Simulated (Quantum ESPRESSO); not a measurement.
# NbB2 (P6/mmm) in Quantum ESPRESSO: further runs, part 2 of 3

Quantum ESPRESSO 7.5. The steps go on from the part before.

## (3) Wannier functions, PBEsol

pw.in

```
&CONTROL
  calculation = 'scf'
  prefix = 'pwscf'
  outdir = './tmp'
  pseudo_dir = './pseudo'
  tprnfor = .true.
  tstress = .true.
  disk_io = 'low'
/
&SYSTEM
  ibrav = 0
  nat = 3
  ntyp = 2
  ecutwfc = 45
  ecutrho = 360
  nbnd = 16
  occupations = 'smearing'
  smearing = 'fd'
  degauss = 0.00367493
/
&ELECTRONS
  conv_thr = 6d-10
  electron_maxstep = 120
  mixing_beta = 0.5
/
ATOMIC_SPECIES
Nb    92.9064 nb_pbesol_v1.uspp.F.UPF
B     10.8100 b_pbesol_v1.4.uspp.F.UPF
CELL_PARAMETERS angstrom
   3.0860000000    0.0000000000    0.0000000000
  -1.5430000000    2.6725543961    0.0000000000
   0.0000000000    0.0000000000    3.3060000000
ATOMIC_POSITIONS crystal
Nb     0.0000000000    0.0000000000    0.0000000000
B      0.6666666667    0.3333333333    0.5000000000
B      0.3333333333    0.6666666667    0.5000000000
K_POINTS automatic
8 8 6 0 0 0
```

nscf.in

```
&CONTROL
  calculation = 'nscf'
  prefix = 'pwscf'
  outdir = './tmp'
  pseudo_dir = './pseudo'
  disk_io = 'low'
/
&SYSTEM
  ibrav = 0
  nat = 3
  ntyp = 2
  ecutwfc = 45
  ecutrho = 360
  nbnd = 32
  occupations = 'smearing'
  smearing = 'fd'
  degauss = 0.00367493
  nosym = .true.
  noinv = .true.
/
&ELECTRONS
  conv_thr = 1d-09
  electron_maxstep = 120
  mixing_beta = 0.5
  diago_full_acc = .true.
/
ATOMIC_SPECIES
Nb    92.9064 nb_pbesol_v1.uspp.F.UPF
B     10.8100 b_pbesol_v1.4.uspp.F.UPF
CELL_PARAMETERS angstrom
   3.0860000000    0.0000000000    0.0000000000
  -1.5430000000    2.6725543961    0.0000000000
   0.0000000000    0.0000000000    3.3060000000
ATOMIC_POSITIONS crystal
Nb     0.0000000000    0.0000000000    0.0000000000
B      0.6666666667    0.3333333333    0.5000000000
B      0.3333333333    0.6666666667    0.5000000000
K_POINTS crystal
180
  0.00000000   0.00000000   0.00000000 5.55555556e-03
  0.00000000   0.00000000   0.20000000 5.55555556e-03
  0.00000000   0.00000000   0.40000000 5.55555556e-03
  0.00000000   0.00000000   0.60000000 5.55555556e-03
  0.00000000   0.00000000   0.80000000 5.55555556e-03
  0.00000000   0.16666667   0.00000000 5.55555556e-03
[... 172 lines left out ...]
  0.83333333   0.83333333   0.60000000 5.55555556e-03
  0.83333333   0.83333333   0.80000000 5.55555556e-03
```

pw2wan.in

```
&INPUTPP
  prefix = 'pwscf'
  outdir = './tmp'
  seedname = 'w'
  write_mmn = .true.
  write_amn = .true.
/
```

bands.in

```
&CONTROL
  calculation = 'bands'
  prefix = 'pwscf'
  outdir = './tmp'
  pseudo_dir = './pseudo'
  disk_io = 'low'
/
&SYSTEM
  ibrav = 0
  nat = 3
  ntyp = 2
  ecutwfc = 45
  ecutrho = 360
  nbnd = 32
  occupations = 'smearing'
  smearing = 'fd'
  degauss = 0.00367493
/
&ELECTRONS
  conv_thr = 1d-08
  electron_maxstep = 120
  mixing_beta = 0.5
  diago_full_acc = .true.
/
ATOMIC_SPECIES
Nb    92.9064 nb_pbesol_v1.uspp.F.UPF
B     10.8100 b_pbesol_v1.4.uspp.F.UPF
CELL_PARAMETERS angstrom
   3.0860000000    0.0000000000    0.0000000000
  -1.5430000000    2.6725543961    0.0000000000
   0.0000000000    0.0000000000    3.3060000000
ATOMIC_POSITIONS crystal
Nb     0.0000000000    0.0000000000    0.0000000000
B      0.6666666667    0.3333333333    0.5000000000
B      0.3333333333    0.6666666667    0.5000000000
K_POINTS crystal
99
  0.00000000   0.00000000   0.00000000 1
  0.04166700   0.00000000   0.00000000 1
  0.08333300   0.00000000   0.00000000 1
  0.12500000   0.00000000   0.00000000 1
  0.16666700   0.00000000   0.00000000 1
  0.20833300   0.00000000   0.00000000 1
[... 91 lines left out ...]
  0.33333300   0.33333300   0.45000000 1
  0.33333300   0.33333300   0.50000000 1
```

w.win

```
num_wann = 17
num_bands = 28
guiding_centres = true
dis_froz_max = 19.85
dis_num_iter = 600
dis_mix_ratio = 0.5
dis_conv_tol = 1.0d-9
num_iter = 400
conv_tol = 1.0d-9
conv_window = 4
num_print_cycles = 40
fermi_energy = 18.8514
bands_plot = true
write_hr = true
mp_grid = 6 6 5
exclude_bands = 1-4
begin projections
Nb: s;p;d
B: s;p
end projections
begin unit_cell_cart
ang
  3.0860000000   0.0000000000   0.0000000000
 -1.5430000000   2.6725543961   0.0000000000
  0.0000000000   0.0000000000   3.3060000000
end unit_cell_cart
begin atoms_frac
Nb   0.0000000000   0.0000000000   0.0000000000
B    0.6666666667   0.3333333333   0.5000000000
B    0.3333333333   0.6666666667   0.5000000000
end atoms_frac
begin kpoint_path
G   0.0000000000   0.0000000000   0.0000000000  M   0.5000000000   0.0000000000   0.0000000000
M   0.5000000000   0.0000000000   0.0000000000  K   0.3333333333   0.3333333333   0.0000000000
K   0.3333333333   0.3333333333   0.0000000000  G   0.0000000000   0.0000000000   0.0000000000
G   0.0000000000   0.0000000000   0.0000000000  A   0.0000000000   0.0000000000   0.5000000000
A   0.0000000000   0.0000000000   0.5000000000  L   0.5000000000   0.0000000000   0.5000000000
L   0.5000000000   0.0000000000   0.5000000000  H   0.3333333333   0.3333333333   0.5000000000
H   0.3333333333   0.3333333333   0.5000000000  A   0.0000000000   0.0000000000   0.5000000000
L   0.5000000000   0.0000000000   0.5000000000  M   0.5000000000   0.0000000000   0.0000000000
K   0.3333333333   0.3333333333   0.0000000000  H   0.3333333333   0.3333333333   0.5000000000
end kpoint_path
bands_num_points = 12
begin kpoints
  0.00000000   0.00000000   0.00000000
  0.00000000   0.00000000   0.20000000
  0.00000000   0.00000000   0.40000000
  0.00000000   0.00000000   0.60000000
  0.00000000   0.00000000   0.80000000
  0.00000000   0.16666667   0.00000000
[... 172 lines left out ...]
  0.83333333   0.83333333   0.60000000
  0.83333333   0.83333333   0.80000000
end kpoints
```

Potentials or basis: GBRV 1.5 PBEsol.

Launch:

```console
$ OMP_NUM_THREADS=1 pw.x -in pw.in > pw.out
$ OMP_NUM_THREADS=1 pw.x -in nscf.in > nscf.out
$ wannier90.x -pp w
$ OMP_NUM_THREADS=1 pw2wannier90.x -in pw2wan.in > pw2wan.out
$ wannier90.x w
$ OMP_NUM_THREADS=1 pw.x -in bands.in > bands.out
```

pw.out:

```text
This program is part of the open-source Quantum ESPRESSO suite
     for quantum simulation of materials; please cite
[... 9 lines left out ...]
     --------------------
     sticks:   dense  smooth     PW     G-vecs:    dense   smooth      PW
     Sum         847     421    127                21199     7539    1317

     Using Slab Decomposition

     bravais-lattice index     =            0
     lattice parameter (alat)  =       5.8317  a.u.
     unit-cell volume          =     184.0017 (a.u.)^3
     number of atoms/cell      =            3
     number of atomic types    =            2
     number of electrons       =        19.00
     number of Kohn-Sham states=           16
     kinetic-energy cutoff     =      45.0000  Ry
     charge density cutoff     =     360.0000  Ry
     scf convergence threshold =      6.0E-10
     mixing beta               =       0.5000
     number of iterations used =            8  plain     mixing
     Exchange-correlation= SLA  PW   PSX  PSC
                           (   1   4  10   8   0   0   0)

     celldm(1)=   5.831695  celldm(2)=   0.000000  celldm(3)=   0.000000
     celldm(4)=   0.000000  celldm(5)=   0.000000  celldm(6)=   0.000000

     crystal axes: (cart. coord. in units of alat)
               a(1) = (   1.000000   0.000000   0.000000 )
               a(2) = (  -0.500000   0.866025   0.000000 )
               a(3) = (   0.000000   0.000000   1.071290 )

     reciprocal axes: (cart. coord. in units 2 pi/alat)
               b(1) = (  1.000000  0.577350 -0.000000 )
               b(2) = (  0.000000  1.154701  0.000000 )
               b(3) = (  0.000000 -0.000000  0.933454 )

     PseudoPot. # 1 for Nb read from file:
     nb_pbesol_v1.uspp.F.UPF
     Pseudo is Ultrasoft + core correction, Zval = 13.0
     Generated by new atomic code, or converted to UPF format
     Using radial grid of  887 points,  6 beta functions with:
                l(1) =   0
                l(2) =   0
                l(3) =   1
                l(4) =   1
                l(5) =   2
                l(6) =   2
     Q(r) pseudized with  6 coefficients,  rinner =    1.000   1.000   1.000
                                                       1.000   1.000

     PseudoPot. # 2 for B  read from file:
     b_pbesol_v1.4.uspp.F.UPF
     Pseudo is Ultrasoft + core correction, Zval =  3.0
     Generated by new atomic code, or converted to UPF format
     Using radial grid of  781 points,  4 beta functions with:
                l(1) =   0
                l(2) =   0
                l(3) =   1
                l(4) =   1
     Q(r) pseudized with  8 coefficients,  rinner =    1.100   1.100   1.100

     atomic species   valence    mass     pseudopotential
     Nb               13.00    92.90640     Nb( 1.00)
     B                 3.00    10.81000     B ( 1.00)

     24 Sym. Ops., with inversion, found

   Cartesian axes

     site n.     atom                  positions (alat units)
         1        Nb     tau(   1) = (   0.0000000   0.0000000   0.0000000  )
         2        B      tau(   2) = (   0.5000000   0.2886751   0.5356448  )
         3        B      tau(   3) = (  -0.0000000   0.5773503   0.5356448  )

     number of k points=    40  Fermi-Dirac smearing, width (Ry)=  0.0037
                       cart. coord. in units 2pi/alat
        k(    1) = (   0.0000000   0.0000000   0.0000000), wk =   0.0052083
        k(    2) = (   0.0000000   0.0000000   0.1555757), wk =   0.0104167
        k(    3) = (   0.0000000   0.0000000   0.3111514), wk =   0.0104167
        k(    4) = (   0.0000000   0.0000000  -0.4667272), wk =   0.0052083
        k(    5) = (   0.0000000   0.1443376   0.0000000), wk =   0.0312500
        k(    6) = (   0.0000000   0.1443376   0.1555757), wk =   0.0625000
[... 32 lines left out ...]
        k(   39) = (   0.2500000   0.5773503   0.3111514), wk =   0.0625000
        k(   40) = (   0.2500000   0.5773503  -0.4667272), wk =   0.0312500

     Dense  grid:    21199 G-vectors     FFT dimensions: (  36,  36,  40)

     Smooth grid:     7539 G-vectors     FFT dimensions: (  25,  25,  27)

     Initial potential from superposition of free atoms

     starting charge      18.9970, renormalised to      19.0000
     Starting wfcs are   21 randomized atomic wfcs

     Self-consistent Calculation

     iteration #  1     ecut=    45.00 Ry     beta= 0.50
     Davidson diagonalization with overlap
     ethr =  1.00E-02,  avg # of iterations =  2.7

     total energy              =    -130.50050416 Ry
     estimated scf accuracy    <       0.84379490 Ry

     iteration #  2     ecut=    45.00 Ry     beta= 0.50
     Davidson diagonalization with overlap
     ethr =  4.44E-03,  avg # of iterations =  2.4

     total energy              =    -130.74312262 Ry
     estimated scf accuracy    <       0.34717196 Ry

     iteration #  3     ecut=    45.00 Ry     beta= 0.50
     Davidson diagonalization with overlap
     ethr =  1.83E-03,  avg # of iterations =  1.4
[... 29 lines left out ...]
     total energy              =    -130.81434177 Ry
     estimated scf accuracy    <       0.00000039 Ry

     iteration #  8     ecut=    45.00 Ry     beta= 0.50
     Davidson diagonalization with overlap
     ethr =  2.07E-09,  avg # of iterations =  1.2

     total energy              =    -130.81434185 Ry
     estimated scf accuracy    <          8.4E-09 Ry

     iteration #  9     ecut=    45.00 Ry     beta= 0.50
     Davidson diagonalization with overlap
     ethr =  4.40E-11,  avg # of iterations =  2.5

     End of self-consistent calculation

          k = 0.0000 0.0000 0.0000 (   925 PWs)   bands (ev):

   -36.8616 -13.0776 -12.6214 -12.6214   4.4220  14.4070  14.4192  14.4192
    15.5969  20.0631  20.0631  21.9496  21.9496  23.1017  23.1018  23.2300

          k = 0.0000 0.0000 0.1556 (   943 PWs)   bands (ev):

   -36.8557 -13.1756 -12.6138 -12.6138   4.8670  13.0741  14.7326  14.7326
    16.7500  18.8053  18.8053  21.0320  21.0320  23.1901  25.0423  25.0423

          k = 0.0000 0.0000 0.3112 (   938 PWs)   bands (ev):

   -36.8436 -13.3656 -12.5983 -12.5983   5.9755  11.1901  15.6490  15.6490
    17.4753  17.4753  18.4194  19.1411  19.1411  23.1100  26.3679  28.1632

          k = 0.0000 0.0000-0.4667 (   950 PWs)   bands (ev):

   -36.8376 -13.4581 -12.5906 -12.5906   6.8031  10.1003  16.8015  16.8015
    16.9985  16.9985  17.5782  17.5782  19.4108  23.0697  26.3267  29.9954
[... 48 lines left out ...]
   -36.7744 -13.2844 -13.0463 -12.7676   7.1187  10.1755  13.9741  13.9759
    14.5609  19.4960  19.7774  21.5557  22.0819  25.0777  26.0255  28.9946

          k = 0.0000 0.4330 0.3112 (   944 PWs)   bands (ev):

   -36.7629 -13.2563 -13.2136 -12.7473   7.2671  10.4644  13.1056  13.6058
    14.8333  19.4375  20.4999  22.7309  23.2218  23.6827  26.7718  29.8988

          k = 0.0000 0.4330-0.4667 (   944 PWs)   bands (ev):

   -36.7572 -13.2974 -13.2399 -12.7371   7.2242  11.1728  12.7267  12.7546
    15.0502  20.6892  20.8257  21.5259  23.2536  24.9988  25.9941  30.8005

          k = 0.0000-0.5774 0.0000 (   948 PWs)   bands (ev):

   -36.7660 -13.4085 -12.9399 -12.8041   8.1749   8.9703  13.4870  14.2417
    14.5092  19.1096  20.5120  21.4125  22.0288  24.7786  26.1885  27.7066

          k = 0.0000-0.5774 0.1556 (   932 PWs)   bands (ev):

   -36.7603 -13.3929 -13.0241 -12.7934   8.4664   8.6161  13.8070  14.0636
    14.2610  19.4990  20.2816  21.5009  22.9765  24.5243  26.5443  28.5306

          k = 0.0000-0.5774 0.3112 (   942 PWs)   bands (ev):

   -36.7489 -13.3615 -13.1888 -12.7723   7.6908   9.7173  12.8434  13.6818
    14.9766  19.5830  21.6885  22.5085  23.3964  24.1347  26.0349  30.5706

          k = 0.0000-0.5774-0.4667 (   940 PWs)   bands (ev):

   -36.7432 -13.3456 -13.2693 -12.7617   7.3693  10.5796  12.4665  12.8845
    15.3632  20.9591  21.7887  22.3867  23.9131  23.9684  25.3126  29.1384

          k = 0.1250 0.2165 0.0000 (   936 PWs)   bands (ev):

   -36.8240 -13.0235 -12.9312 -12.7087   5.3506  12.6595  14.1302  14.5232
    15.2330  19.2940  19.5784  20.6582  21.9776  24.7492  25.1811  25.8165

          k = 0.1250 0.2165 0.1556 (   935 PWs)   bands (ev):

   -36.8181 -13.1168 -12.9194 -12.6997   5.7028  12.7808  13.2584  14.1849
    16.3554  17.3993  20.2025  21.1716  22.3815  24.2617  25.3089  25.9880

          k = 0.1250 0.2165 0.3112 (   933 PWs)   bands (ev):

   -36.8063 -13.2967 -12.8975 -12.6816   6.4876  11.9663  13.0303  14.0562
    16.1084  17.8650  19.6977  20.5869  21.9115  25.4296  26.5317  26.6102
[... 73 lines left out ...]
   -36.7504 -13.2534 -13.0436 -13.0083   8.9596   9.3377  11.2061  14.4266
    14.9446  19.1774  20.1124  20.8538  24.5262  25.9119  28.7205  28.8605

          k = 0.2500 0.5774 0.3112 (   937 PWs)   bands (ev):

   -36.7391 -13.2240 -13.1704 -13.0175   8.3192   9.2997  11.9581  14.2783
    14.6070  20.6150  21.7737  22.2693  24.0213  24.7246  26.2460  27.9519

          k = 0.2500 0.5774-0.4667 (   928 PWs)   bands (ev):

   -36.7334 -13.2495 -13.2091 -13.0045   8.0380   9.1816  12.5672  14.0298
    14.6842  21.0303  23.1148  23.1467  23.7821  24.5954  25.0785  26.5609

     the Fermi energy is    18.8514 ev

!    total energy              =    -130.81434185 Ry
     estimated scf accuracy    <          5.5E-10 Ry
     smearing contrib. (-TS)   =      -0.00109284 Ry
     internal energy E=F+TS    =    -130.81324901 Ry

     The total energy is F=E-TS. E is the sum of the following terms:
     one-electron contribution =      -7.37800501 Ry
     hartree contribution      =      15.64225988 Ry
     xc contribution           =     -24.46327576 Ry
     ewald contribution        =    -114.61422812 Ry

     convergence has been achieved in   9 iterations

     Forces acting on atoms (cartesian axes, Ry/au):

     atom    1 type  1   force =    -0.00000000   -0.00000000    0.00000000
     atom    2 type  2   force =     0.00000000   -0.00000000    0.00000000
     atom    3 type  2   force =     0.00000000    0.00000000   -0.00000000

     Total force =     0.000000     Total SCF correction =     0.000000

     Computing stress (Cartesian axis) and pressure

          total   stress  (Ry/bohr**3)                   (kbar)     P=        4.60
   0.00006985  -0.00000000   0.00000000           10.28       -0.00        0.00
   0.00000000   0.00006985  -0.00000000            0.00       10.28       -0.00
   0.00000000  -0.00000000  -0.00004593            0.00       -0.00       -6.76

=------------------------------------------------------------------------------=
   JOB DONE.
=------------------------------------------------------------------------------=
```

Run time: 3.7 min. Hardware: 1 thread of Arm Neoverse V1, shared host; peak memory 0.11 GiB.

Results:

```yaml
Free_energy: -1779.8198 eV
Pressure: 0.5 GPa
Band_gap_on_the_k_mesh: none (metal or under the smearing width)
Total_Wannier_spread: 14.53 Å² over 17 functions
RMS_miss_of_the_Wannier_bands: 0.038 eV
```

Levels at the corners of the path, in eV from the Fermi level:
```csv
point,band 6,band 7,band 8,band 9,band 10,band 11,band 12,band 13
Γ,-4.44,-4.43,-4.43,-3.25,1.21,1.21,3.10,3.10
M,-9.88,-5.36,-4.61,-4.34,0.26,1.66,2.56,3.18
K,-9.22,-8.66,-3.91,-3.91,-0.05,-0.05,1.04,7.36
Γ,-4.44,-4.43,-4.43,-3.25,1.21,1.21,3.10,3.10
A,-8.75,-2.05,-2.05,-1.85,-1.85,-1.27,-1.27,0.56
L,-8.27,-6.38,-5.97,-3.49,2.11,2.94,3.54,5.06
H,-10.30,-6.29,-4.43,-4.43,2.19,4.65,4.65,5.08
A,-8.75,-2.05,-2.05,-1.85,-1.85,-1.27,-1.27,0.56
L,-8.27,-6.38,-5.97,-3.49,2.11,2.94,3.54,5.06
M,-9.88,-5.36,-4.61,-4.34,0.26,1.66,2.56,3.18
K,-9.22,-8.66,-3.91,-3.91,-0.05,-0.05,1.04,7.36
H,-10.30,-6.29,-4.43,-4.43,2.19,4.65,4.65,5.08
```

Wannier functions:
| function | nearest atom | distance (Å) | spread (Å²) | on-site energy from the reference level (eV) |
| --- | --- | --- | --- | --- |
| 1 | 1 Nb | 1.52 | 1.09 | 9.04 |
| 2 | 1 Nb | 1.20 | 1.17 | 9.01 |
| 3 | 1 Nb | 1.55 | 1.09 | 9.06 |
| 4 | 1 Nb | 1.52 | 1.09 | 9.04 |
| 5 | 1 Nb | 0.36 | 1.19 | 5.19 |
| 6 | 1 Nb | 0.03 | 0.97 | 1.73 |
| 7 | 1 Nb | 0.03 | 0.97 | 1.73 |
| 8 | 1 Nb | 0.02 | 0.94 | 4.11 |
| 9 | 1 Nb | 0.02 | 0.94 | 4.09 |
| 10 | 2 B | 0.42 | 0.63 | 3.68 |
| 11 | 2 B | 0.46 | 0.64 | 2.39 |
| 12 | 2 B | 0.43 | 0.63 | 3.68 |
| 13 | 2 B | 0.42 | 0.63 | 3.70 |
| 14 | 3 B | 0.42 | 0.63 | 3.68 |
| 15 | 3 B | 0.46 | 0.64 | 2.39 |
| 16 | 3 B | 0.43 | 0.63 | 3.69 |
| 17 | 3 B | 0.43 | 0.63 | 3.70 |

Parts of the spread (Å²): invariant 12.73, diagonal 0.007, off-diagonal 1.79, total 14.53. Against the direct bands the interpolation misses by 38 meV (root mean square) and 303 meV at most, for states up to 1 eV over the reference level.

Caveat: the k mesh is coarse; the Wannier minimisation didn't converge.

[end of part 2 of 3]
